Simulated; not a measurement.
CsCl (Fm-3m) from a database of computed structures, relaxed with r2SCAN in a PAW code: space group Fm-3m (No. 225), cubic; a = 7.004 Å in the conventional setting, 42.95 Å³ an atom. Around Cs lie 6 Cl at 3.50 Å; around Cl lie 6 Cs at 3.50 Å. The cell was then strained (x, y and z are the cube axes), with the atoms relaxed again; stress is positive in compression. No spin polarisation and no zero-point or thermal motion.

- Uniaxial -0.77 % along x, other directions held: r2SCAN's stress changes by +0.28 GPa along the strain and +0.04 GPa across it.
- Epitaxial strain of -1.81 % in the (001) plane: the free normal strain is +0.54 % and the in-plane stress changes by +0.77 GPa.

**Estimate C₁₁, C₁₂ and the bulk modulus from the uniaxial step.** With compression positive, C₁₁ ≈ −Δσ∥/ε = (-0.28)/(-0.0077) = 36 GPa and C₁₂ ≈ (-0.04)/(-0.0077) = 5 GPa; B = (C₁₁ + 2C₁₂)/3 = 16 GPa. A one-sided step carries third-order terms: it reads high by some per cent.

**What do the film's normal strain and stress say about the elastic constants?** ε⊥/ε∥ = (+0.0054)/(-0.0181) = -0.30, which linear elasticity sets to −2C₁₂/C₁₁ = -0.29 from the uniaxial step. The biaxial modulus is M = −Δσ/ε∥ = 43 GPa (C₁₁ + C₁₂ − 2C₁₂²/C₁₁ = 40 GPa).

**How much elastic energy does the film store, with 42.95 Å³ an atom?** u = M ε∥² = −Δσ ε∥ = -0.77 × (-0.0181) = 0.0139 GPa, and 1 GPa Å³ is 6.2415 meV: 3.74 meV an atom. The total energies of the two runs differ by 3.68 meV an atom.

Cost: 3 timed runs behind this (r2SCAN single point; inputs of 2 atoms) took 1.6 to 2.4 s of wall time each, on 4 threads of Arm Neoverse V1 or Intel Xeon Platinum 8259CL (Skylake/Cascade Lake). Launch command: `dft run input.yaml --threads 4 --pin off --max-ram 5529MiB --backend cpu --events-out ev --progress --plain --runs-dir out`. The hosts were shared with other jobs. The program was a development build.
